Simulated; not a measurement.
# RbCl: a single-point run

Aim: a sound single-point run of RbCl. The structure is shown as the input types it.

Method: density functional or hybrid calculation with the settings of its input, plane waves (as first typed).

6 further runs of the same task are left out: 2 for a known fault of the program, 4 that didn't finish.

## 1. The system as given

It takes space group Pm-3m (No. 221, cubic). The conventional cell has a = 3.932 Å, b = 3.932 Å, c = 3.932 Å, α = 90.00°, β = 90.00°, γ = 90.00°. Rb (site symmetry m-3m) is surrounded by 8 Cl at 3.41 Å. Cl (site symmetry m-3m) has 8 Rb at 3.41 Å as nearest neighbours.

As a file:

```
Rb Cl
1.0
     3.93246    0.00000    0.00000
     0.00000    3.93246    0.00000
     0.00000    0.00000    3.93246
Rb Cl
1 1
Cartesian
  0.0000 0.0000 0.0000
  1.9662 1.9662 1.9662
```

## 2. Running it

Contents of input.yaml:

```yaml
crystal:
  lattice:
    - [3.9324571103, 0.0, 0.0]
    - [0.0, 3.9324571103, 0.0]
    - [0.0, 0.0, 3.9324571103]
  atoms:
    - { symbol: Rb, position: [0.0, 0.0, 0.0] }
    - { symbol: Cl, position: [0.5, 0.5, 0.5] }
kpoints:
  mp_grid: { grid: [4, 4, 4] }
hamiltonian:
  xc: pbesol
scf:
  occupations: { method: fixed }
  n_extra_bands: 4
  max_iter: 79
output:
  forces: true
  stress: true
  eigenvalues: true
basis:
  ecutrho_ratio: 2
```

Launch:

```console
$ dft run input.yaml --threads 4 --pin off --max-ram 3686MiB --backend cpu --events-out ev --progress --plain --runs-dir out
```

What happens when this is run?

This run ends as converged, with warnings (cutoff below recommended). Its log warns: «basis.ecutrho_ratio = 2 (ecutrho = 840 eV) is below the records' recommended 1680 eV»

Look at the input: basis.ecutrho_ratio is 2. The density cutoff must be at least four times the energy cutoff of the waves.

Run again and compare: delete basis.ecutrho_ratio (the default then holds).

Of two timed runs behind this (inputs of 2 atoms), the shorter took 0.32 s of wall time and the longer 0.56 s, on 4 threads of Intel Xeon 6975P-C (Granite Rapids). Of these: PBEsol single point, 0.56 s. The hosts were shared, so the times are rough. The program was a development build.
